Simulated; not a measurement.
# V on a Zr site in ZrSiO4

All numbers are calculated (PBEsol, collinear spin, no spin-orbit coupling; PAW set soft_2, 420 eV, k-mesh 2×2×2), not measured.

The relaxed host crystal (Kohn–Sham gap 4.70 eV over the whole zone):

```
Zr Si O
1.0
    -3.30809    3.30809    2.98847
     3.30809   -3.30809    2.98847
     3.30809    3.30809   -2.98847
Zr Si O
2 2 8
Direct
  0.00000 0.00000 0.00000
  0.75000 0.25000 0.50000
  0.50000 0.50000 0.00000
  0.25000 0.75000 0.50000
  0.13461 0.31898 0.81563
  0.06898 0.75335 0.68437
  0.06898 0.38461 0.31563
  0.50335 0.31898 0.18437
  0.68102 0.49665 0.81563
  0.61539 0.93102 0.68437
  0.24665 0.93102 0.31563
  0.68102 0.86539 0.18437
```

Supercell of 36 atoms, rows of the matrix [[0,-1,-1],[1,0,1],[-2,-1,0]] times the cell vectors; V on a Zr site at (0.000, 0.000, 0.000) in fractions of the cell above. Atoms are relaxed at the host's cell; charged cells sit in a uniform background. The cell loses 1 of its 6 Zr, so this is a heavily doped crystal.

How does the lattice relax around the defect, and where do the electrons go?

Distances from the V atom (Å), by shell of the perfect crystal:

| shell | perfect crystal | charge +1 | charge 0 |
| --- | --- | --- | --- |
| 4 O | 2.13 | 2.08 | 2.11 |
| 4 O | 2.26 | 2.11 | 2.14 |
| 2 Si | 2.99 | 2.93 | 2.93 |

```tsv
charge	moment of the cell (μB)	moment on V (μB)	gap of the cell on the mesh (eV)	carriers
+1	0.00	0.00	0.88	none in the bands
0	1.00	0.88	0.63	none in the bands
```

On this mesh the host's own supercell has a gap of 4.73 eV.

Formation energy of the neutral defect: 5.67 eV, taking atoms from and to the elements' standard states (no corrections for gases), so it belongs to those chemical potentials alone.

Charge-transition levels, with point-charge and potential-alignment terms: (+1/0) lies 0.90 eV above the valence band top. Lowest charge for a Fermi level at the valence band top: +1, at mid gap: 0, at the conduction band bottom: 0 (among the charges +1, 0).

Relaxed cell at charge 0:

```
ZrSiO4 V_Zr charge 0
1.0
    -6.6162    0.0000    0.0000
     0.0000    6.6162    0.0000
     3.3081   -3.3081   -8.9654
V Zr Si O
1 5 6 24
Direct
  0.3333 0.3333 0.6667
  0.6663 0.6663 0.3325
  0.0004 0.0004 0.0008
  0.2527 0.7527 0.5054
  0.5833 0.0833 0.1667
  0.9139 0.4139 0.8279
  0.8333 0.8333 0.6667
  0.1700 0.1700 0.3401
  0.4966 0.4966 0.9933
  0.7501 0.2501 0.5002
  0.0833 0.5833 0.1667
  0.4166 0.9166 0.8332
  0.8938 0.7101 0.7877
  0.2335 0.0551 0.4670
  0.5579 0.3745 0.1158
  0.6229 0.3102 0.6204
  0.9607 0.6442 0.2884
  0.2932 0.9776 0.9552
  0.9975 0.3102 0.6204
  0.3277 0.6442 0.2884
  0.6620 0.9776 0.9552
  0.2335 0.4119 0.4670
  0.5579 0.7413 0.1158
  0.8938 0.0776 0.7877
  0.9565 0.7728 0.5456
  0.2921 0.1088 0.2175
  0.6116 0.4332 0.8664
  0.6891 0.3735 0.3781
  0.0225 0.7059 0.0449
  0.3565 0.0438 0.7130
  0.6891 0.0046 0.3781
  0.0225 0.3390 0.0449
  0.3565 0.6692 0.7130
  0.9254 0.1088 0.2175
  0.2548 0.4332 0.8664
  0.5891 0.7728 0.5456
```

Caveats: at charge +1: net starting moment lost; semilocal functionals make gaps too small, which shifts levels too; small supercell, so energies and levels can be off by tenths of an eV; the atoms kept the symmetry of the start, so a distorted state could lie lower.

Cost: 6 of the runs behind this took 3.8 s to 1.8 min of wall time each (median 39 s), on 8 threads of Arm Neoverse N1. For example: PBEsol single point (36 atoms), 3.8 s; PBEsol cell relaxation (12 atoms), 26 s; PBEsol relaxation (2 runs, 36 atoms), 52 to 60 s each; PBEsol phonon run, 1.8 min. Launch command: `dft run input.yaml --threads 8 --pin off --max-ram 16384MiB --backend cpu --events-out ev --progress --plain --runs-dir out`. This isn't a like-for-like benchmark. The machines were shared, and the program was a development build.
